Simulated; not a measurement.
Set up this calculation, as the native input.

```
Task                                : band structure
Functional                          : PBE
Potentials or basis                 : JTH PAW
Cutoff                              : 780 eV (not typed: the program's choice for these potentials)
k mesh                              : 10 × 10 × 10
Occupations                         : fermi-dirac, width 0.05 eV
Spin                                : no spin polarisation
Path                                : [["G", "X", "W", "K", "G", "L", "U", "W", "L", "K"], ["U", "X"]]
Points for each segment of the path : 14
```

Crystal: SiC (Moissanite 3C).

```xyz
2
Lattice="0.0000 2.1790 2.1790 2.1790 0.0000 2.1790 2.1790 2.1790 0.0000" Properties=species:S:1:pos:R:3 pbc="T T T"
Si    0.0000    0.0000    0.0000
C     3.2685    3.2685    3.2685
```

One way to write it, as run:

input.yaml

```yaml
crystal:
  lattice:
    - [0.0, 2.179, 2.179]
    - [2.179, 0.0, 2.179]
    - [2.179, 2.179, 0.0]
  atoms:
    - { symbol: Si, position: [0.0, 0.0, 0.0] }
    - { symbol: C, position: [0.75, 0.75, 0.75] }
hamiltonian:
  xc: pbe
  pseudopotentials: { kind: paw, source: jth }
kpoints:
  mp_grid: { grid: [10, 10, 10] }
  band_path:
    path:
      - [[0.0, 0.0, 0.0], [0.5, 0.0, 0.5], [0.5, 0.25, 0.75], [0.375, 0.375, 0.75], [0.0, 0.0, 0.0], [0.5, 0.5, 0.5], [0.625, 0.25, 0.625], [0.5, 0.25, 0.75], [0.5, 0.5, 0.5], [0.375, 0.375, 0.75]]
      - [[0.625, 0.25, 0.625], [0.5, 0.0, 0.5]]
    npoints: 14
scf:
  occupations: { method: fermi_dirac, width: 0.05 }
  n_extra_bands: 6
output:
  forces: true
  stress: true
  eigenvalues: true
  fatbands: false
```

Potentials or basis: JTH PAW.

The run is started by

```sh
$ dft run input.yaml --threads 2 --pin off --max-ram 5120MiB --backend cpu --events-out ev --progress --plain --runs-dir out
```

Results of the run:

```json
{
 "Pressure": "2.7 GPa",
 "Band gap on the k mesh": "1.36 eV, indirect (least direct gap 4.57 eV)",
 "Band gap along the path": "1.36 eV, indirect (least direct gap 4.57 eV)"
}
```

Run time: 3.7 s on 2 threads of Arm Neoverse V1, on a shared host, peak memory 0.31 GiB.
